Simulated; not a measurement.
WS2 (Tungstenite):

```
CELL_PARAMETERS angstrom
3.18000 0.00000 0.00000
-1.59000 2.75396 0.00000
0.00000 0.00000 12.50000
ATOMIC_POSITIONS crystal
W 0.66667 0.33333 0.75000
W 0.33333 0.66667 0.25000
S 0.66667 0.33333 0.37500
S 0.33333 0.66667 0.87500
S 0.66667 0.33333 0.12500
S 0.33333 0.66667 0.62500
```

| Item | Value |
| --- | --- |
| Program | unnamed code |
| Task | relaxation of cell and atoms |
| Functional | PBE |
| Potentials or basis | built-in PAW |
| Cutoff | 420 eV (not typed: the program's choice for these potentials) |
| k mesh | 10 × 10 × 3 |
| Occupations | fermi-dirac, width 0.05 eV |
| Spin | no spin polarisation |

At the start: volume 18.24 Å³/atom.

How do energy, volume and symmetry change on relaxing?

It ends after 14 steps and the volume is 21.79 Å³/atom (+19.4 %); space group P6_3/mmc (No. 194, to 0.05 Å).

The path:
| step | energy change (eV) | largest force (eV/Å) | volume (Å³) |
| --- | --- | --- | --- |
| 1 | 0.0000 | 0.1291 | 109.47 |
| 2 | -0.0488 | 0.1077 | 116.63 |
| 3 | -0.0680 | 0.0337 | 118.92 |
| 4 | -0.0727 | 0.0212 | 121.30 |
| 5 | -0.0743 | 0.0176 | 123.38 |
| 6 | -0.0743 | 0.0175 | 124.49 |
| 7 | -0.0744 | 0.0007 | 124.42 |
| 8 | -0.0802 | 0.0014 | 124.42 |
| 9 | -0.0813 | 0.0071 | 126.37 |
| 10 | -0.0818 | 0.0237 | 129.08 |
| 11 | -0.0818 | 0.0010 | 129.58 |
| 12 | -0.0817 | 0.0025 | 130.56 |
| 13 | -0.0817 | 0.0003 | 130.73 |
| 14 | -0.0828 | 0.0000 | 130.73 |

Final structure:
```xyz
6
Lattice="3.1877 0.0000 0.0000 -1.5939 2.7607 0.0000 0.0000 0.0000 14.8552" Properties=species:S:1:pos:R:3 pbc="T T T"
W     1.5939    0.9202   11.1414
W     0.0000    1.8404    3.7138
S     1.5939    0.9202    5.2849
S     0.0000    1.8404   12.7124
S     1.5939    0.9202    2.1427
S     0.0000    1.8404    9.5703
```

Caveat: the volume moved by over 15 %; the plane-wave basis is chosen anew once the cell has moved, so the energies of steps on either side of that aren't comparable; this functional lacks dispersion, which binds the layers, so the pressure and a relaxed spacing across them are unreliable, and here the layers came unbound.

Timing: the PBE cell relaxation behind this (6 atoms in its input) took 80 s (wall time) on 2 threads of Arm Neoverse N1, with a peak memory of 0.45 GiB. The command was `dft run input.yaml --threads 2 --pin off --max-ram 5632MiB --backend cpu --events-out ev --progress --plain --runs-dir out`. The host was shared with other jobs. The program was a development build.
